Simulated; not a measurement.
## Which way does KCl + AgI ⇌ KI + AgCl run?

Plane-wave DFT with scalar-relativistic PAW potentials, cutoff 420 eV, Γ-centred meshes chosen by cell and gap, Gaussian smearing with energies taken to zero width. Every cell was relaxed (cell and atoms) in a run of its own, within the symmetry of its start. Functional: PBEsol.

Total energies hold large constants for each element; a whole number of eV per atom of each element is taken off below, which cancels in a balanced reaction.

```tsv
compound	lowest structure computed	structures tried	V (Å³/atom)	gap on mesh (eV)	E (eV per formula unit, common shift removed)
KCl	Fm-3m	2	30.41	5.10	-3.7412
AgI	F-43m	2	33.54	1.20	-0.9199
KI	Fm-3m	1	42.98	3.87	-3.2552
AgCl	Fm-3m	2	20.22	0.72	-0.8051
```

**Question.** Work out the reaction energy at 0 K.

**Answer.** ΔE = E(KI) + E(AgCl) − E(KCl) − E(AgI) = 0.601 eV, or 58 kJ per mole of reaction (150 meV/atom). The left side is lower: K takes Cl and Ag takes I. Pauling's electronegativities (K 0.82, Ag 1.93; Cl 3.16, I 2.66) would pair K with Cl, the most ionic bond; the result follows that. All four are computed as solids; where they are solids at ordinary conditions entropy changes little. A lower structure that wasn't tried would shift the value, and mixed crystals may lie lower than either side.

Spin-orbit coupling is left out, which matters for the bands of heavy elements.

Run times: 4 timed runs behind this (PBEsol cell relaxation; inputs of 2 atoms) took 2 to 4.6 s of wall time each, on 1 to 4 threads of various AMD EPYC, Arm Neoverse and Intel Xeon processors. Launch command of the longest: `dft run input.yaml --threads 4 --pin off --max-ram 9216MiB --backend cpu --events-out ev --progress --plain --runs-dir out`. The hosts were shared with other jobs. The program was a development build.
